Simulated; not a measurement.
LaTl3

```
La Tl
1.0
     4.86194    0.00000    0.00000
     0.00000    4.86194    0.00000
     0.00000    0.00000    4.86194
La Tl
1 3
Direct
  0.00000 0.00000 0.00000
  0.00000 0.50000 0.50000
  0.50000 0.50000 0.00000
  0.50000 0.00000 0.50000
```

Atoms are numbered in the order listed.

Structure from Materials Project entry mp-2001 (possibly hypothetical), not relaxed further.

Spin–orbit coupling is left out, though it moves levels of the heavy atoms by tenths of an eV or more.

Levels of theory: DFT, PBE, all-electron LAPW, scalar-relativistic; DFT, PBE, PAW with the program's default frozen-core files, scalar-relativistic.

For LAPW: a Γ-centred 8×8×8 k mesh, Fermi–Dirac smearing of 0.03 eV, basis error target 1 meV/atom, no spin polarisation. PAW takes a cutoff of 420 eV at this cell. The runs share mesh, smearing and spin set-up. Values come from LAPW unless marked.

* Bader charges (from the PAW run): La1 +1.24, Tl2 -0.41 e
* Volume per atom: 28.73 Å³

(1) Predict this quantity. Band gap.

(2) Give the computed value. Density of states at the Fermi level (0.2 eV bin).

(3) Predict this quantity. Pressure at this cell.

(4) Predict this quantity. Löwdin charges (with 0.03 e of the cell spilling out of the atomic basis, so their sizes and signs hang on that basis).

Answers

(1) none: bands cross the Fermi level, a metal.

(2) 2.17 states/eV per cell.

(3) 11.9 kbar.

(4) La1 0.37, Tl2 -0.11 e.

Of two timed runs behind this (inputs of 4 atoms), the shorter took 32 s of wall time and the longer 2.6 min, on one thread (processor not recorded). Launch command: `dft run input.yaml --threads 1 --pin off --max-ram 4096MiB --backend cpu --events-out ev --progress --plain --runs-dir out`. The program was a development build.
